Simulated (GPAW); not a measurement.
The system is RbAu.

```
CELL_PARAMETERS angstrom
4.09800 0.00000 0.00000
0.00000 4.09800 0.00000
0.00000 0.00000 4.09800
ATOMIC_POSITIONS crystal
Au 0.00000 0.00000 0.00000
Rb 0.50000 0.50000 0.50000
```

Base run:

* Program: GPAW 26.7.0
* Functional: PBE
* Potentials or basis: GPAW PAW data sets (gpaw-data 1.2.1)
* Cutoff: 600 eV
* Basis: pw
* k mesh: 7 × 7 × 7
* Occupations: fermi-dirac, width 0.05 eV
* Spin: no spin polarisation

Its results: pressure 1.0 GPa.

Problem. The run is repeated on the same cell with these changes: functional from PBE to r2SCAN. What comes out?

Solution. Pressure 0.0 GPa.

Caveats: with these Cu and Au data sets, volumes or pressures lay over 1.5 % or 2 GPa off other programs in two to four cells of ten; the PAW data sets were made with another functional, which shifts forces and pressure a little (some runs).

Wall times with 2 atoms in the input: PBE single point, 13 s; r2SCAN band structure, 2.2 min. They ran on one thread of Arm Neoverse V2. Each time covers all that its run computed. The hosts were shared with other jobs, which can slow a run.
